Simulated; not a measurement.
Here is a calculation.

input.yaml

```yaml
crystal:
  lattice:
    - [-1.374, 1.9575, 4.119]
    - [1.374, -1.9575, 4.119]
    - [1.374, 1.9575, -4.119]
  atoms:
    - { symbol: Pt, position: [0.353, 0.353, 0.0] }
    - { symbol: Pt, position: [0.647, 0.647, 0.0] }
    - { symbol: Mo, position: [0.0, 0.0, 0.0] }
kpoints:
  mp_grid: { grid: [12, 12, 12] }
scf:
  occupations: { method: fermi_dirac, width: 0.05 }
hamiltonian:
  xc: pbesol
  pseudopotentials: { kind: all_electron, lapw: { basis_error: 0.002 } }
output:
  forces: true
  stress: true
relax:
  f_tol: 0.02
  max_steps: 60
  cell: { p_target: 20 }
```

Potentials or basis: all-electron LAPW, scalar-relativistic.

The run is started by

```console
$ dft run input.yaml --threads 2 --pin off --max-ram 8192MiB --backend cpu --events-out ev --progress --plain --runs-dir out
```

(1) What does it give for the relaxed cell?

(2) What does it give for the space group after relaxing (to 0.05 Å)?

Results:

(1) a = 4.687 Å, b = 4.687 Å, c = 4.687 Å, α = 146.56°, β = 131.43°, γ = 60.25°.

(2) Immm (No. 71).

Cost: the PBEsol cell relaxation behind this (3 atoms in its input) took 13 min of wall time on 2 threads of Arm Neoverse V2, with a peak memory of 2.4 GiB. The host was shared, and the program was a development build.
